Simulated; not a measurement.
Input, command and steps of a relaxation.

```yaml
crystal:
  lattice:
    - [-4.0118111742, 2.3162202614, -6.5502503557]
    - [4.0118111742, 2.3162202614, -6.5502503557]
    - [0.0, -4.6324405227, -6.5502503557]
  atoms:
    - { symbol: Al, position: [0.5008952177, 0.9958560012, 0.5021374986] }
    - { symbol: Al, position: [0.0021005236, 0.5026532022, 0.4972358527] }
    - { symbol: Al, position: [0.5026299432, 0.4950978995, 0.9983050279] }
    - { symbol: Al, position: [0.9993748145, 0.9975121981, 0.9992964464] }
    - { symbol: Ga, position: [0.9994668293, 0.5017979487, 0.9985952037] }
    - { symbol: Ga, position: [0.4976968808, 0.9978830906, 0.0051414766] }
    - { symbol: Ga, position: [0.9977210299, 0.9941100156, 0.4999499448] }
    - { symbol: Ga, position: [0.4932063354, 0.5023167471, 0.5022383905] }
    - { symbol: As, position: [0.3798662836, 0.8718094178, 0.3755023153] }
    - { symbol: As, position: [0.8790833347, 0.3752873054, 0.3721998991] }
    - { symbol: As, position: [0.3763140783, 0.3778656661, 0.8752616168] }
    - { symbol: As, position: [0.8757118947, 0.3696432359, 0.8758712984] }
    - { symbol: As, position: [0.3744563278, 0.870197231, 0.8796505332] }
    - { symbol: As, position: [0.8786881507, 0.8705974102, 0.373506077] }
    - { symbol: As, position: [0.3747522776, 0.3724814765, 0.3734397876] }
  symmetry: { detect: false }
basis:
  ecutwfc: 500
kpoints:
  mp_grid: { grid: [2, 2, 2], shift: [0.5, 0.5, 0.5] }
hamiltonian:
  xc: r2scan
scf:
  occupations: { method: gaussian, width: 0.1 }
  lower_state_search: "off"
output:
  forces: true
  stress: true
  eigenvalues: true
relax:
  adjacent_minimum: "off"
  f_tol: 0.04
  max_steps: 50
  cell: { stress_tol: 0.3 }
```

```bash
dft run input.yaml --threads 4 --pin off --max-ram 9216MiB --backend cpu --events-out ev --progress --plain --runs-dir out
```

Theory: DFT r2SCAN, scalar-relativistic, plane waves, PAW.

Of 12 frames 9 are shown, positions in Å and forces in eV/Å; the SCF threshold varies from step to step. Steps run on the plane waves of an earlier cell, with a Pulay correction in the pressure. The basis is chosen afresh for the last frame, the zero of the energies, and at times for earlier ones too; energy and pressure can step there, also at an unchanged geometry. Where two frames share a geometry here, they differ by under 2 meV/atom and 0.3 GPa.

```xyz
15
Lattice="-4.0118 2.3162 -6.5503 4.0118 2.3162 -6.5503 0.0000 -4.6324 -6.5503" Properties=species:S:1:pos:R:3:forces:R:3 pbc="T T T" step=1 free_energy_over_end_meV_per_atom=27.81 pressure_GPa=-0.67
Al    1.9857    1.1407  -13.0932    0.0726   -0.0100   -0.2561
Al    2.0081   -1.1343   -6.5633   -0.3244   -0.3344    0.2380
Al   -0.0302   -2.3136  -13.0745    0.0831   -0.1125   -0.4224
Al   -0.0075   -0.0040  -19.6258   -0.1108    0.0078    0.0507
Ga   -1.9966   -1.1487  -16.3747    0.3084    0.1827   -0.1830
Ga    2.0067    3.4403   -9.8301   -0.1950    0.4496   -0.1704
Ga   -0.0145    2.2975  -16.3218    0.0409   -0.1699   -0.7812
Ga    0.0365   -0.0207   -9.8107   -0.6095    0.2425    0.0258
As    1.9736    1.1597  -10.6584    0.3628   -0.2049    0.1746
As   -2.0211    1.1812  -10.6544    0.1993   -0.3972    0.2465
As    0.0062   -2.3078  -10.6732   -0.1237   -0.1450    0.5794
As   -2.0303   -1.1729  -13.8946    0.0469    0.2734    0.0666
As    1.9888   -1.1920  -13.9147    0.0035    0.2031    0.1984
As   -0.0325    2.3215  -13.9048    0.3889    0.0516    0.3642
As   -0.0091    0.0008   -7.3407   -0.1432   -0.0367   -0.1309
15
Lattice="-4.0237 2.3180 -6.3396 4.0108 2.3075 -6.3354 0.0026 -4.6353 -6.3410" Properties=species:S:1:pos:R:3:forces:R:3 pbc="T T T" step=2 free_energy_over_end_meV_per_atom=15.43 pressure_GPa=0.02
Al    1.9884    1.1416  -12.6844   -0.1070    0.0482    0.1672
Al    1.9886   -1.1592   -6.3276    0.0582   -0.0492    0.0975
Al   -0.0270   -2.3248  -12.6683    0.0124    0.0235    0.1246
Al   -0.0257   -0.0147  -18.9691   -0.0148   -0.0495   -0.2241
Ga   -1.8872   -1.1053  -15.9150   -0.1791    0.0037    0.0016
Ga    1.8832    3.5221   -9.5650    0.2252   -0.0525   -0.0154
Ga   -0.0175    2.1455  -15.9207   -0.0700    0.1870   -0.0886
Ga   -0.0146    0.0022   -9.5029    0.0492   -0.0589   -0.1115
As    1.9979    1.1566  -10.2587   -0.0047   -0.1123   -0.1143
As   -2.0270    1.1541  -10.2436    0.0020   -0.0447   -0.1435
As    0.0008   -2.3284  -10.2450   -0.0364    0.0571   -0.1160
As   -2.0328   -1.1612  -13.4411    0.1092    0.0449    0.0848
As    1.9877   -1.1732  -13.4434   -0.1068   -0.0050    0.1046
As   -0.0265    2.3006  -13.4601    0.0336   -0.0463    0.2030
As   -0.0189   -0.0071   -7.0866    0.0289    0.0540    0.0301
15
Lattice="-4.0106 2.3152 -6.4108 4.0039 2.3141 -6.4071 -0.0024 -4.6255 -6.4077" Properties=species:S:1:pos:R:3:forces:R:3 pbc="T T T" step=3 free_energy_over_end_meV_per_atom=12.62 pressure_GPa=-0.02
Al    1.9849    1.1561  -12.8054   -0.0296    0.0488    0.0166
Al    1.9846   -1.1530   -6.3845    0.0065   -0.0124    0.0107
Al   -0.0271   -2.3146  -12.7921    0.0012   -0.0247   -0.0052
Al   -0.0229    0.0003  -19.2280   -0.0092   -0.0272   -0.1644
Ga   -1.9133   -1.1036  -16.0763    0.0227    0.0378    0.0029
Ga    1.9182    3.5106   -9.6555    0.0197   -0.0037    0.0135
Ga   -0.0171    2.1849  -16.0878   -0.0167   -0.0410   -0.0040
Ga   -0.0114    0.0034   -9.6050   -0.0271    0.0139   -0.0002
As    1.9915    1.1550  -10.3828    0.0052   -0.0062    0.0039
As   -2.0210    1.1547  -10.3723    0.0107   -0.0027   -0.0085
As   -0.0056   -2.3118  -10.3704   -0.0190   -0.0131   -0.0123
As   -2.0152   -1.1474  -13.5920   -0.0177   -0.0090    0.0377
As    1.9688   -1.1530  -13.5889    0.0173   -0.0261    0.0404
As   -0.0230    2.2985  -13.6041    0.0225    0.0502    0.0705
As   -0.0177   -0.0002   -7.1704    0.0137    0.0154   -0.0015
15
Lattice="-4.0093 2.3162 -6.4535 3.9931 2.3121 -6.4450 -0.0045 -4.6109 -6.4431" Properties=species:S:1:pos:R:3:forces:R:3 pbc="T T T" step=5 free_energy_over_end_meV_per_atom=9.99 pressure_GPa=0.00
Al    1.9686    1.1912  -12.8497    0.0202    0.0426   -0.0029
Al    1.9731   -1.1423   -6.3889    0.0034    0.0112    0.0177
Al   -0.0468   -2.3092  -12.8499   -0.0326   -0.0343   -0.0026
Al   -0.0384    0.0193  -19.4984    0.0303   -0.0131   -0.1228
Ga   -1.8735   -1.0507  -16.1828    0.1133    0.0618   -0.0101
Ga    1.9419    3.4884   -9.6762    0.0928   -0.0703    0.0600
Ga   -0.0314    2.1126  -16.1987    0.0020   -0.1431    0.0123
Ga   -0.0381    0.0186   -9.6578   -0.0323    0.0268   -0.0101
As    1.9868    1.1442  -10.4246   -0.0492    0.0752   -0.0043
As   -2.0461    1.1702  -10.4156   -0.0177    0.0228    0.0238
As   -0.0079   -2.2981  -10.4241   -0.0642    0.0046   -0.0161
As   -2.0052   -1.1181  -13.6863   -0.0667   -0.0428    0.0396
As    1.9323   -1.1188  -13.6503    0.0066   -0.0027   -0.0164
As   -0.0372    2.2911  -13.6939   -0.0104    0.0690    0.0263
As   -0.0209    0.0050   -7.2138    0.0045   -0.0078    0.0058
15
Lattice="-4.0010 2.3085 -6.5037 3.9634 2.2946 -6.4856 -0.0068 -4.5829 -6.4875" Properties=species:S:1:pos:R:3:forces:R:3 pbc="T T T" step=6 free_energy_over_end_meV_per_atom=5.70 pressure_GPa=0.42
Al    1.9362    1.2113  -12.9130    0.0440    0.1087   -0.0028
Al    1.9484   -1.1324   -6.3796   -0.0132    0.0198    0.0325
Al   -0.0832   -2.3034  -12.9266   -0.0985   -0.0741    0.0147
Al   -0.0675    0.0256  -19.8281    0.0865   -0.0334   -0.0320
Ga   -1.8062   -0.9671  -16.2972    0.1740    0.1066   -0.1456
Ga    1.9996    3.4211   -9.6761    0.1651   -0.1210   -0.1002
Ga   -0.0748    1.9886  -16.3064   -0.0136   -0.1705   -0.0977
Ga   -0.0852    0.0402   -9.7137   -0.0603    0.0409   -0.0610
As    1.9594    1.1146  -10.4881   -0.0205    0.1499    0.0495
As   -2.0903    1.1892  -10.4541   -0.0771    0.0421    0.0651
As   -0.0050   -2.2652  -10.4994   -0.1151   -0.0553    0.0485
As   -1.9973   -1.0828  -13.8036   -0.1510   -0.0834    0.1214
As    1.8726   -1.0888  -13.7291    0.1030   -0.0554   -0.0046
As   -0.0689    2.2575  -13.8034   -0.0259    0.1362    0.0801
As   -0.0265    0.0028   -7.2665    0.0027   -0.0112    0.0321
15
Lattice="-4.0068 2.3096 -6.5442 3.9442 2.2704 -6.5197 0.0027 -4.5572 -6.5239" Properties=species:S:1:pos:R:3:forces:R:3 pbc="T T T" step=7 free_energy_over_end_meV_per_atom=3.29 pressure_GPa=0.47
Al    1.9117    1.2320  -12.9699    0.0606    0.0900   -0.0220
Al    1.9244   -1.1218   -6.3518   -0.0209    0.0149   -0.0006
Al   -0.1171   -2.2980  -12.9922   -0.0795   -0.0751    0.0080
Al   -0.0782    0.0253  -20.1366    0.0442   -0.0144    0.1385
Ga   -1.7162   -0.8521  -16.3998    0.0458    0.0504   -0.1439
Ga    2.1018    3.3272   -9.6615    0.0916   -0.0744   -0.2661
Ga   -0.1323    1.8430  -16.3992   -0.0334   -0.0135   -0.1067
Ga   -0.1453    0.0723   -9.7674   -0.0455    0.0275   -0.0569
As    1.9357    1.0768  -10.5440    0.0200    0.1321    0.0914
As   -2.1593    1.2256  -10.4642   -0.0389    0.0126    0.0266
As    0.0115   -2.2285  -10.5632   -0.0919   -0.0787    0.0983
As   -1.9921   -1.0403  -13.8955   -0.1336   -0.0560    0.1242
As    1.8429   -1.0748  -13.7850    0.2228   -0.1213   -0.0024
As   -0.1064    2.2236  -13.8877   -0.0318    0.1143    0.0754
As   -0.0297    0.0016   -7.3131   -0.0092   -0.0085    0.0362
15
Lattice="-4.0270 2.3240 -6.5030 3.9695 2.2701 -6.4869 0.0179 -4.5733 -6.4876" Properties=species:S:1:pos:R:3:forces:R:3 pbc="T T T" step=8 free_energy_over_end_meV_per_atom=1.09 pressure_GPa=0.26
Al    1.9393    1.2219  -12.9228    0.0260    0.0082    0.0146
Al    1.9375   -1.1254   -6.3273    0.0078   -0.0126    0.0563
Al   -0.0935   -2.3057  -12.9352   -0.0077   -0.0239    0.0321
Al   -0.0447    0.0149  -19.9595    0.0076   -0.0074    0.0889
Ga   -1.7212   -0.8489  -16.3064    0.0079    0.0322   -0.0815
Ga    2.1296    3.3247   -9.6369    0.1127   -0.0575   -0.0893
Ga   -0.1340    1.8664  -16.3070   -0.0269    0.0180   -0.0764
Ga   -0.1428    0.0770   -9.7286   -0.0554    0.0227   -0.0361
As    1.9480    1.0806  -10.4952    0.0177    0.0333    0.0295
As   -2.1693    1.2379  -10.4003   -0.0222   -0.0018    0.0255
As    0.0237   -2.2349  -10.5062   -0.0351   -0.0334    0.0444
As   -1.9969   -1.0485  -13.7903   -0.0074    0.0019    0.0156
As    1.9047   -1.1067  -13.7123    0.0039    0.0022   -0.0143
As   -0.0974    2.2378  -13.7890   -0.0016    0.0026    0.0016
As   -0.0215    0.0009   -7.2753   -0.0273    0.0156   -0.0112
15
Lattice="-4.0501 2.3392 -6.4925 3.9815 2.2697 -6.4751 0.0259 -4.5809 -6.4739" Properties=species:S:1:pos:R:3:forces:R:3 pbc="T T T" step=10 free_energy_over_end_meV_per_atom=0.04 pressure_GPa=0.04
Al    1.9362    1.2180  -12.9257    0.0008    0.0148   -0.0073
Al    1.9487   -1.1340   -6.3164    0.0027   -0.0020   -0.0044
Al   -0.0956   -2.2975  -12.9231   -0.0041   -0.0071   -0.0082
Al   -0.0459    0.0185  -19.8121   -0.0394    0.0195    0.0427
Ga   -1.7339   -0.8180  -16.2969    0.0375    0.0242   -0.0001
Ga    2.2542    3.2577   -9.6179   -0.0413    0.0281    0.0087
Ga   -0.1657    1.9018  -16.2985    0.0012   -0.0473   -0.0063
Ga   -0.1840    0.0985   -9.7079    0.0013   -0.0022    0.0395
As    1.9257    1.0648  -10.4972    0.0301    0.0107    0.0046
As   -2.2036    1.2647  -10.3828   -0.0371    0.0181    0.0236
As    0.0351   -2.2124  -10.4949    0.0006   -0.0330    0.0044
As   -2.0190   -1.0476  -13.7604    0.0372    0.0203   -0.0408
As    1.9268   -1.1211  -13.6989    0.0101   -0.0096   -0.0041
As   -0.1091    2.2580  -13.7633    0.0031   -0.0343   -0.0298
As   -0.0254    0.0061   -7.2559   -0.0025   -0.0002   -0.0225
15
Lattice="-4.0477 2.3365 -6.4927 3.9768 2.2686 -6.4733 0.0233 -4.5795 -6.4740" Properties=species:S:1:pos:R:3:forces:R:3 pbc="T T T" step=12 free_energy_over_end_meV_per_atom=0.00 pressure_GPa=0.03
Al    1.9326    1.2190  -12.9208   -0.0049    0.0119    0.0015
Al    1.9468   -1.1344   -6.3134    0.0093   -0.0032    0.0049
Al   -0.0996   -2.3005  -12.9211   -0.0076    0.0001    0.0008
Al   -0.0509    0.0177  -19.8107   -0.0056    0.0013    0.0047
Ga   -1.7305   -0.8188  -16.3015    0.0010    0.0055    0.0071
Ga    2.2271    3.2684   -9.6142    0.0081   -0.0035    0.0066
Ga   -0.1669    1.8886  -16.3013   -0.0038    0.0010    0.0066
Ga   -0.1827    0.0944   -9.7066    0.0032    0.0002   -0.0069
As    1.9282    1.0684  -10.4917   -0.0200   -0.0160   -0.0035
As   -2.2066    1.2627  -10.3779    0.0143   -0.0103   -0.0134
As    0.0294   -2.2205  -10.4922    0.0004    0.0232   -0.0025
As   -2.0167   -1.0472  -13.7675    0.0107    0.0045   -0.0043
As    1.9204   -1.1201  -13.6924   -0.0022   -0.0013    0.0048
As   -0.1110    2.2536  -13.7677    0.0013   -0.0138   -0.0023
As   -0.0249    0.0039   -7.2575   -0.0042    0.0005   -0.0039
```

It took 75 s on 4 threads of AMD EPYC 9R45 96-Core Processor (Zen 5), on a shared host, peak memory 1.8 GiB.

The k mesh is coarse.